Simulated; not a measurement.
## Defects and dopants in GaN

Calculated with a plane-wave PAW code (scalar-relativistic, PAW set soft_2), not measured. The host crystal, relaxed (Kohn–Sham gap 1.71 eV):

```xyz
4
Lattice="3.2184 0.0000 0.0000 -1.6092 2.7872 0.0000 0.0000 0.0000 5.2431" Properties=species:S:1:pos:R:3 pbc="T T T"
Ga    1.6092    0.9291    2.6170
Ga    0.0000    1.8581    5.2386
N     1.6092    0.9291    4.5923
N     0.0000    1.8581    1.9707
```

Atoms are relaxed in small periodic supercells at the host's cell. Formation energies are those of the neutral defect, with atoms from and to the elements' standard states and no corrections; they are left out where an element with a U changes, an open 4f shell is known to end too high at times, atoms moved far or the cell holds a carrier in a band. Distances are those to the atoms of the nearest element, out to 1.25 times the shortest (mean and range); atoms of other elements can lie among them. They are left out where the atom moved off its site or the cell is too small to hold the shell. Moments under 0.05 μB aren't shown.

| defect | method | host atoms | formation energy (eV) | moment on the added atom (μB) | nearest element, host → defect (Å) | notes |
| --- | --- | --- | --- | --- | --- | --- |
| H interstitial | PBE | 36 | 2.82 | 0.45 | – | e f |
| N interstitial | PBE | 36 | ? | – | ? | e f |
| Be on a Ga site | PBE | 36 | – | – | 4 N: 1.97 → 1.85 (1.82 to 1.85) | b c d g h |
| C on a Ga site | PBE | 36 | – | – | 4 N: 1.97 → 1.58 (1.57 to 1.61) | a b g |
| O on an N site | PBE | 36 | – | – | 4 Ga: 1.97 → 2.04 | b g |
| Al on a Ga site | PBE | 64 | -1.81 | – | 4 N: 1.97 → 1.91 | b |
| Si on a Ga site | PBE | 36 | – | – | 4 N: 1.97 → 1.80 | b g |
| Ca on a Ga site | PBE | 36 | – | – | 4 N: 1.97 → 2.23 (2.22 to 2.24) | b g |
| Sc on a Ga site | PBE | 36 | -1.93 | – | 4 N: 1.97 → 2.06 (2.06 to 2.08) | b |

Notes: a, a small atom held on a large site by symmetry is probably on a saddle, so no energy is given; b, atoms kept the symmetry of the start, so a distorted state could lie lower; c, bands were filled unevenly over the k points at some point of the run; d, the moment set at the start was not kept; e, one start alone; f, one start site alone, and another structure may lie lower; g, the neutral cell holds a carrier in a band of the host; h, the odd electron ends without a moment, so a state with one unpaired electron may lie lower.

**Question.** What does the calculation give for the withheld row?

**Answer.** formation energy (eV): 7.56; nearest element, host → defect (Å): 6 Ga: 2.30 (2.06 to 2.55) → 2.32 (2.05 to 2.59).

Among the PBE rows of 36 host atoms the formation energy rises in the order Sc on a Ga site (-1.93), H interstitial (2.82), N interstitial (7.56).

Caveats: small cells.

Time and hardware: 46 of the runs behind this took 1.4 s to 2.7 min of wall time each (median 11 s), on 8 threads of Arm Neoverse V1 or Arm Neoverse V2. For example: PBE single point (8 runs, 36 to 64 atoms), 3.3 to 23 s each; PBE cell relaxation (8 runs, 4 atoms), 5.1 to 7.1 s each; PBE phonon run (6 runs), 15 to 20 s each; PBE relaxation (16 runs, 36 to 64 atoms), 18 s to 2.7 min each. Launch command: `dft run input.yaml --threads 8 --pin off --max-ram 16384MiB --backend cpu --events-out ev --progress --plain --runs-dir out`. This isn't a like-for-like benchmark. The machines were shared, so the times are rough. The program was a development build.
